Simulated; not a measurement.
Space group P4/nmm:1 (No. 129). a = 3.511 Å, b = 3.511 Å, c = 7.954 Å, α = 90.00°, β = 90.00°, γ = 90.00°
```csv
atom,site,symmetry,x,y,z
Nb,2c,4mm,0.5000,0.0000,0.2538
Si,2a,-4m2,0.0000,0.0000,0.0000
As,2c,4mm,0.5000,0.0000,0.6118
```

Equation of state of this NbSiAs structure (not necessarily the ground state), with shape and atoms relaxed at each volume where symmetry leaves them free. It has no gap at any of these volumes. All numbers below come from DFT PBE, scalar-relativistic, plane waves, PAW.

Cutoff 420 eV; k points 10×10×6 on the computed 6-atom cell (Γ-centred); Gaussian smearing, width 0.10 eV; no spin polarisation.

```
V (Å³/atom) E − E(largest V) (meV/atom) P (GPa)
     14.383                        76.21    25.80
     14.873                        10.01    17.69
     15.363                       -33.31    10.80
     15.854                       -57.18     4.95
     16.344                       -64.54    -0.01
     16.834                       -57.92    -4.19
     17.325                       -39.52    -7.70
     17.978                         0.00   -11.45
```

Question: Fit a third-order Birch–Murnaghan equation to E(V).

Answer: V0 = 16.34 Å³/atom, B0 = 151 GPa, B0' = 4.6.

Wall times with 6 atoms in the input, where recorded: PBE fixed-volume relaxation (7 runs), 24 to 33 s each; PBE cell relaxation, 1.9 min. They ran on one thread (processor not recorded). The times give a sense of scale, and aren't a controlled comparison. The program was a development build.
